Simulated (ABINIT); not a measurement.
# SnS (Fm-3m) in ABINIT: notebook

One crystal, SnS, is run at these levels: LDA, PBE; tasks: single point.

Program: ABINIT 10.8.3 (patched build). These are calculated values, not measurements. Logs are shortened: lines on timing, memory, paths and dates and some standing lists are left out, and cuts for length are marked. The log counts tension as positive stress, the text compression.

## 1. Starting point

The structure is cubic, space group Fm-3m (No. 225). The conventional cell has a = 5.800 Å, b = 5.800 Å, c = 5.800 Å, α = 90.00°, β = 90.00°, γ = 90.00°. Sn (site symmetry m-3m) has 6 S at 2.90 Å as nearest neighbours. S (site symmetry m-3m) is surrounded by 6 Sn at 2.90 Å.

Measurements of this composition are mostly on another form, of space group No. 62.

## 2. Single point, LDA (atoms moved at random)

Contents of run.abi:

```
# Pseudopotentials
pp_dirpath "./"
pseudos "Sn.upf, S.upf"

# Structure
acell 4.1012193309 4.1012193309 4.1012193309 Angstrom
rprim
     0.0000000000     0.7071067812     0.7071067812
     0.7071067812     0.0000000000     0.7071067812
     0.7071067812     0.7071067812     0.0000000000
ntypat 2
znucl 50 16
natom 2
typat 1 2
xred
     0.5071720000     0.5029090000     0.4996910000
    -0.0037280000     0.0118650000    -0.0006810000
chkprim 0
chksymtnons 0
tolsym 1.0e-6

# Plane-wave basis
ecut 952.398519 eV

# k points
kptopt 1
ngkpt 6 6 6
nshiftk 1
shiftk 0.0 0.0 0.0

# Exchange and correlation
ixc 7

# Bands and occupations
nband 14
occopt 3
tsmear 0.00183747

# SCF cycle
nstep 100
tolvrs 1.0e-10

# Output
iomode 3
prtwf 0
prteig 0
prtebands 0
enunit 1
prtden 1
prtvha 1
prtvclmb 1
prtpot 1
prtelf 1
```

Potentials or basis: PseudoDojo NC SR LDA v0.4.1 standard.

Started as:

```bash
> abinit run.abi > log 2>&1
```

run.abo:

```text
.Version 10.8.3 of ABINIT
 Symmetries : space group P1 (#  1); Bravais aP (primitive triclinic)
================================================================================
 Values of the parameters that define the memory need of the present run
     intxc =       0    ionmov =       0      iscf =       7    lmnmax =       6
     lnmax =       6     mgfft =      45  mpssoang =       3    mqgrid =    3001
     natom =       2  nloc_mem =       1    nspden =       1   nspinor =       1
    nsppol =       1      nsym =       1    n1xccc =    2501    ntypat =       2
    occopt =       3   xclevel =       1
       mpw =        3278          nfft =       91125          nkpt =         112
================================================================================
================================================================================

--------------------------------------------------------------------------------
------------- Echo of variables that govern the present computation ------------
--------------------------------------------------------------------------------
 -outvars: echo values of preprocessed input variables --------
            acell      7.7501813177E+00  7.7501813177E+00  7.7501813177E+00 Bohr
              amu      1.18710000E+02  3.20660000E+01
          chkprim           0
      chksymtnons           0
             ecut      3.50000000E+01 Hartree
           enunit           1
                       outvar_i_n : Printing only first  50 k-points.
              ixc           7
                       outvar_i_n : Printing only first  50 k-points.
         kptrlatt        6    0    0      0    6    0      0    0    6
          kptrlen      4.65010879E+01
            natom           2
            nband          14
            ngfft          45      45      45
             nkpt         112
            nstep         100
             nsym           1
           ntypat           2
                       prtocc : prtvol=0, do not print more k-points.
           occopt           3
        prtebands           0
           prteig           0
           prtelf           1
           prtpot           1
         prtvclmb           1
           prtvha           1
            prtwf           0
            rprim      0.0000000000E+00  7.0710678120E-01  7.0710678120E-01
                       7.0710678120E-01  0.0000000000E+00  7.0710678120E-01
                       7.0710678120E-01  7.0710678120E-01  0.0000000000E+00
          spgroup           1
           tolsym      1.00000000E-06
           tolvrs      1.00000000E-10
           tsmear      1.83747000E-03 Hartree
            typat      1  2
                       outvars : Printing only first  50 k-points.
           xangst      2.9075400001E+00  2.9199027001E+00  2.9292349001E+00
                       3.2433600001E-02 -1.2786100000E-02  2.3597300001E-02
            xcart      5.4944543003E+00  5.5178164174E+00  5.5354517196E+00
                       6.1290621279E-02 -2.4162227219E-02  4.4592434312E-02
             xred      5.0717200000E-01  5.0290900000E-01  4.9969100000E-01
                      -3.7280000000E-03  1.1865000000E-02 -6.8100000000E-04
            znucl       50.00000   16.00000

================================================================================

 chkinp: Checking input parameters for consistency.

================================================================================
== DATASET  1 ==================================================================

--- !DatasetInfo
iteration_state: {dtset: 1, }
dimensions: {natom: 2, nkpt: 112, mband: 14, nsppol: 1, nspinor: 1, nspden: 1, mpw: 3278, }
cutoff_energies: {ecut:  35.0, pawecutdg:  -1.0, }
electrons: {nelect:   2.00000000E+01, charge:   0.00000000E+00, occopt:   3.00000000E+00, tsmear:   1.83747000E-03, }
meta: {optdriver: 0, ionmov: 0, optcell: 0, iscf: 7, paral_kgb: 0, }
...

 Exchange-correlation functional for the present dataset will be:
  LDA: Perdew-Wang 92 LSD fit to Ceperley-Alder data - ixc=7
  J.P.Perdew and Y.Wang, PRB 45, 13244 (1992)

 Real(R)+Recip(G) space primitive vectors, cartesian coordinates (Bohr,Bohr^-1):
 R(1)=  0.0000000  5.4802058  5.4802058  G(1)= -0.0912374  0.0912375  0.0912375
 R(2)=  5.4802058  0.0000000  5.4802058  G(2)=  0.0912375 -0.0912374  0.0912375
 R(3)=  5.4802058  5.4802058  0.0000000  G(3)=  0.0912375  0.0912375 -0.0912374
 Unit cell volume ucvol=  3.2917026E+02 bohr^3
 Angles (23,13,12)=  6.00000000E+01  6.00000000E+01  6.00000000E+01 degrees

 getcut: wavevector=  0.0000  0.0000  0.0000  ngfft=  45  45  45
         ecut(hartree)=     35.000   => boxcut(ratio)=   2.13178

--- Pseudopotential description ------------------------------------------------
- pspini: atom type   1  psp file is ./Sn.upf
12 -1012 2 -1 1608                            pspcod,pspxc,lmax,lloc,mmax
     nproj     2     2     2

- pspini: atom type   2  psp file is ./S.upf
12 -1012 2 -1 1132                            pspcod,pspxc,lmax,lloc,mmax
     nproj     2     2     2

   8.22544898E+02                                ecore*ucvol(ha*bohr**3)
--------------------------------------------------------------------------------

================================================================================

--- !BeginCycle
iteration_state: {dtset: 1, }
solver: {iscf: 7, nstep: 100, nline: 4, wfoptalg: 0, }
tolerances: {tolvrs: 1.00E-10, }
...

     iter   Etot(hartree)      deltaE(h)  residm     vres2
 ETOT  1  -89.494109404694    -8.949E+01 5.235E-01 1.669E+02
 ETOT  2  -89.662514823401    -1.684E-01 8.977E-03 5.082E+01
 ETOT  3  -89.669391494952    -6.877E-03 1.316E-03 3.386E-01
 ETOT  4  -89.669412551204    -2.106E-05 2.092E-03 6.855E-02
 ETOT  5  -89.669423902259    -1.135E-05 6.837E-04 1.055E-03
 ETOT  6  -89.669424107069    -2.048E-07 3.275E-04 4.340E-05
 ETOT  7  -89.669424112113    -5.044E-09 7.133E-04 4.453E-06
 ETOT  8  -89.669424112741    -6.278E-10 2.491E-04 8.037E-08
 ETOT  9  -89.669424112752    -1.096E-11 4.511E-04 8.400E-09
 ETOT 10  -89.669424112753    -1.094E-12 1.742E-04 2.975E-11

 At SCF step   10       vres2   =  2.97E-11 < tolvrs=  1.00E-10 =>converged.

 Compute ELF
--------------------------------------------------------------------------------

 Compute kinetic energy density

 Compute gradient of the electron density
 Electron Localization Function (ELF) [min:0;max:1]
)     Maximum=    8.6217E-01  at reduced coord.    0.8667    0.1556    0.1333
)     Minimum=    0.0000E+00  at reduced coord.    0.5111    0.5111    0.4889
   Integrated=    1.0443E+02

--------------------------------------------------------------------------------
 End of ELF section

 Cartesian components of stress tensor (hartree/bohr^3)
  sigma(1 1)=  1.26258553E-04  sigma(3 2)= -1.09642475E-07
  sigma(2 2)=  1.25880912E-04  sigma(3 1)=  8.35402609E-08
  sigma(3 3)=  1.26751043E-04  sigma(2 1)=  4.84685233E-07

--- !ResultsGS
iteration_state: {dtset: 1, }
comment   : Summary of ground state results
lattice_vectors:
- [  0.0000000,   5.4802058,   5.4802058, ]
- [  5.4802058,   0.0000000,   5.4802058, ]
- [  5.4802058,   5.4802058,   0.0000000, ]
lattice_lengths: [   7.75018,    7.75018,    7.75018, ]
lattice_angles: [ 60.000,  60.000,  60.000, ] # degrees, (23, 13, 12)
lattice_volume:   3.2917026E+02
convergence: {deltae: -1.094E-12, res2:  2.975E-11, residm:  1.742E-04, diffor: null, }
etotal    :  -8.96694241E+01
entropy   :   0.00000000E+00
fermie    :   1.97161345E-01
cartesian_stress_tensor: # hartree/bohr^3
- [  1.26258553E-04,   4.84685233E-07,   8.35402609E-08, ]
- [  4.84685233E-07,   1.25880912E-04,  -1.09642475E-07, ]
- [  8.35402609E-08,  -1.09642475E-07,   1.26751043E-04, ]
pressure_GPa:  -3.7158E+00
xred      :
- [  5.0717E-01,   5.0291E-01,   4.9969E-01, Sn]
- [ -3.7280E-03,   1.1865E-02,  -6.8100E-04,  S]
cartesian_forces: # hartree/bohr
- [ -8.14772176E-05,   1.06656248E-04,   1.85462988E-05, ]
- [  8.14772176E-05,  -1.06656248E-04,  -1.85462988E-05, ]
force_length_stats: {min:   1.35491909E-04, max:   1.35491909E-04, mean:   1.35491909E-04, }
...

 Integrated electronic density in atomic spheres:
 ------------------------------------------------
 Atom  Sphere_radius  Integrated_density
    1        2.00000         10.53550084
    2        2.00000          3.82208083
================================================================================

 ----iterations are completed or convergence reached----

 Mean square residual over all n,k,spin=   71.988E-08; max=  17.416E-05
 reduced coordinates (array xred) for    2 atoms
       0.507172000000      0.502909000000      0.499691000000
      -0.003728000000      0.011865000000     -0.000681000000
 rms dE/dt=  4.5047E-04; max dE/dt=  6.8604E-04; dE/dt below (all hartree)
    1      -0.000686235666      0.000344896967     -0.000138037010
    2       0.000686035774     -0.000344851801      0.000137935527

 cartesian coordinates (angstrom) at end:
    1      2.90754000006809     2.91990270006838     2.92923490006860
    2      0.03243360000076    -0.01278610000030     0.02359730000055

 cartesian forces (hartree/bohr) at end:
    1     -0.00008147721760     0.00010665624823     0.00001854629882
    2      0.00008147721760    -0.00010665624823    -0.00001854629882
 frms,max,avg= 7.8226290E-05 1.0665625E-04  -6.550E-09  1.581E-08  2.429E-09 h/b

 cartesian forces (eV/Angstrom) at end:
    1     -0.00418972698414     0.00548448479687     0.00095368903018
    2      0.00418972698414    -0.00548448479687    -0.00095368903018
 frms,max,avg= 4.0225576E-03 5.4844848E-03  -3.368E-07  8.129E-07  1.249E-07 e/A
 length scales=  7.750181317680  7.750181317680  7.750181317680 bohr
              =  4.101219330900  4.101219330900  4.101219330900 angstroms
 Fermi (or HOMO) energy (eV) =   5.36503   Average Vxc (eV)= -10.33024
 Eigenvalues (   eV  ) for nkpt= 112  k points:
 kpt#   1, nband= 14, wtk=  0.00463, kpt=  0.0000  0.0000  0.0000 (reduced coord)
 -16.38185  -16.38176  -16.38168  -16.37777  -16.37773   -8.85149    0.17819    2.56192
   2.56640    2.56775    9.79951    9.80481    9.82316   11.04259
 prteigrs : prtvol=0 or 1, do not print more k-points.

--- !EnergyTerms
iteration_state     : {dtset: 1, }
comment             : Components of total free energy in Hartree
kinetic             :  5.06492281510505E+01
hartree             :  1.97491491117503E+01
xc                  : -2.48390312440124E+01
Ewald energy        : -5.68724618321337E+01
psp_core            :  2.49884329384342E+00
local_psp           : -6.01142902906400E+01
non_local_psp       : -2.07408599587259E+01
internal            : -8.96694227688678E+01
'-kT*entropy'       : -1.34388531449023E-06
total_energy        : -8.96694241127531E+01
total_energy_eV     : -2.44002933398681E+03
band_energy         : -6.26152359922911E+00
...

 Cartesian components of stress tensor (hartree/bohr^3)
  sigma(1 1)=  1.26258553E-04  sigma(3 2)= -1.09642475E-07
  sigma(2 2)=  1.25880912E-04  sigma(3 1)=  8.35402609E-08
  sigma(3 3)=  1.26751043E-04  sigma(2 1)=  4.84685233E-07

-Cartesian components of stress tensor (GPa)         [Pressure= -3.7158E+00 GPa]
- sigma(1 1)=  3.71465488E+00  sigma(3 2)= -3.22579299E-03
- sigma(2 2)=  3.70354430E+00  sigma(3 1)=  2.45783933E-03
- sigma(3 3)=  3.72914445E+00  sigma(2 1)=  1.42599319E-02

== END DATASET(S) ==============================================================
================================================================================

 -outvars: echo values of variables after computation  --------
            acell      7.7501813177E+00  7.7501813177E+00  7.7501813177E+00 Bohr
           etotal     -8.9669424113E+01
            fcart     -8.1477217602E-05  1.0665624823E-04  1.8546298823E-05
                       8.1477217602E-05 -1.0665624823E-04 -1.8546298823E-05
            rprim      0.0000000000E+00  7.0710678120E-01  7.0710678120E-01
                       7.0710678120E-01  0.0000000000E+00  7.0710678120E-01
                       7.0710678120E-01  7.0710678120E-01  0.0000000000E+00
           strten      1.2625855297E-04  1.2588091220E-04  1.2675104346E-04
                      -1.0964247508E-07  8.3540260944E-08  4.8468523323E-07
           xangst      2.9075400001E+00  2.9199027001E+00  2.9292349001E+00
                       3.2433600001E-02 -1.2786100000E-02  2.3597300001E-02
             xred      5.0717200000E-01  5.0290900000E-01  4.9969100000E-01
                      -3.7280000000E-03  1.1865000000E-02 -6.8100000000E-04
 Calculation completed.
```

It took 3.1 min on 1 thread of Arm Neoverse V1, shared host; peak memory 0.14 GiB.

What came out:

```yaml
Free_energy: -2440.0293 eV
Pressure: -3.7 GPa
Largest_force: 0.007 eV/Å
Band_gap_on_the_k_mesh: 0.66 eV, direct
Valence_electrons_inside_the_program's_atomic_spheres: Sn 10.54; S 3.82
```

Forces in eV/Å, atoms in the order of the input:
```
Sn  -0.004  0.005  0.001
S    0.004 -0.005 -0.001
```

Caveat: spin-orbit coupling is left out, which moves the levels of the heavy elements. A k mesh can miss the band edges.

## 3. Single point, LDA (cell stretched)

Contents of run.abi:

```
pp_dirpath "./"
pseudos "Sn.upf, S.upf"

acell 3*1.0
rprim
     0.0000000000     5.6226120209     5.6226120209
     5.6226120209     0.0000000000     5.6226120209
     5.6226120209     5.6226120209     0.0000000000
ntypat 2
znucl 50 16
natom 2
typat 1 2
xred
     0.5000000000     0.5000000000     0.5000000000
     0.0000000000     0.0000000000     0.0000000000
chkprim 0
chksymtnons 0
tolsym 1.0e-6

ecut 35.0

kptopt 1
ngkpt 6 6 6
nshiftk 1
shiftk 0.0 0.0 0.0

ixc 7

nband 14
occopt 3
tsmear 0.00183747

nstep 100
tolvrs 1.0e-10

iomode 3
prtwf 0
prtden 0
prteig 0
prtebands 0
enunit 1
prtvol 2
```

Potentials or basis: PseudoDojo NC SR LDA v0.4.1 standard.

Started as:

```bash
> abinit run.abi > log 2>&1
```

Run time: 26 s. Hardware: 1 thread of Arm Neoverse V1, shared host; peak memory 0.08 GiB.

It converged, with:

```
Free energy                                           : -2439.8965 eV
Pressure                                              : -7.0 GPa
Band gap on the k mesh                                : 0.33 eV, direct
Valence electrons inside the program's atomic spheres : Sn 10.50; S 3.80
```

Levels at points of the mesh, in eV from the valence-band top:
| k point | band 7 | band 8 | band 9 | band 10 | band 11 | band 12 | band 13 | band 14 |
| --- | --- | --- | --- | --- | --- | --- | --- | --- |
| (0.00, 0.00, 0.00) | -5.16 | -2.27 | -2.27 | -2.27 | 4.40 | 4.40 | 4.40 | 6.06 |
| (0.50, 0.00, 0.00) | -7.93 | -2.07 | -2.07 | 0.00 | 0.33 | 1.44 | 1.44 | 8.05 |
| (0.50, 0.50, 0.00) | -5.97 | -5.29 | -3.55 | -3.55 | 3.26 | 4.97 | 4.97 | 5.07 |

Caveat: spin-orbit coupling is left out, which moves the levels of the heavy elements. A k mesh can miss the band edges.

## 4. Single point, PBE

Contents of run.abi:

```
# Pseudopotentials
pp_dirpath "./"
pseudos "Sn.upf, S.upf"

# Structure
acell 7.7501813124 7.7501813124 7.7501813124
rprim
     0.0000000000     0.7071067812     0.7071067812
     0.7071067812     0.0000000000     0.7071067812
     0.7071067812     0.7071067812     0.0000000000
ntypat 2
znucl 50 16
natom 2
typat 1 2
xred
     0.5000000000     0.5000000000     0.5000000000
     0.0000000000     0.0000000000     0.0000000000

# Plane-wave basis
ecut 952.398519 eV

# k points
kptopt 1
ngkpt 6 6 6
nshiftk 1
shiftk 0.0 0.0 0.0

# Exchange and correlation
ixc 11

# Bands and occupations
nband 14
occopt 3
tsmear 0.00183747

# SCF cycle
nstep 100
tolvrs 1.0e-10

# Output
iomode 3
prtwf 0
prtden 0
prteig 0
prtebands 0
```

Potentials or basis: PseudoDojo NC SR PBE v0.4.1 standard.

Started as:

```bash
> abinit run.abi > log 2>&1
```

Run time: 27 s. Hardware: 1 thread of Arm Neoverse V1, shared host; peak memory 0.09 GiB.

The run converged. Its results:

```yaml
Free_energy: -2445.6210 eV
Pressure: 0.9 GPa
Band_gap_on_the_k_mesh: 0.62 eV, direct
Valence_electrons_inside_the_program's_atomic_spheres: Sn 10.55; S 3.83
```

Levels at points of the mesh, in eV from the valence-band top:
```tsv
k point	band 7	band 8	band 9	band 10	band 11	band 12	band 13	band 14
(0.00, 0.00, 0.00)	-4.84	-2.61	-2.61	-2.61	4.81	4.81	4.81	5.92
(0.50, 0.00, 0.00)	-8.28	-2.41	-2.41	0.00	0.62	1.44	1.44	8.31
(0.50, 0.50, 0.00)	-5.88	-5.87	-4.00	-4.00	3.01	5.44	5.44	5.51
```

Caveat: spin-orbit coupling is left out, which moves the levels of the heavy elements.

## 5. Overview

```csv
level,potentials or basis,cell,gap on the mesh (eV),pressure (GPa)
LDA,PseudoDojo NC SR LDA v0.4.1 standard,atoms moved at random,0.66,-3.7
LDA,PseudoDojo NC SR LDA v0.4.1 standard,cell stretched,0.33,-7.0
PBE,PseudoDojo NC SR PBE v0.4.1 standard,as given,0.62,0.9
```

Alike in all rows: task single point; no spin polarisation; k mesh 6 × 6 × 6; cutoff (eV) 952; smearing fermi-dirac 0.05 eV.

Caveats: spin-orbit coupling is left out, which moves the levels of the heavy elements.

Total energies depend on the potentials used, so only differences within one code and one set of settings carry meaning.
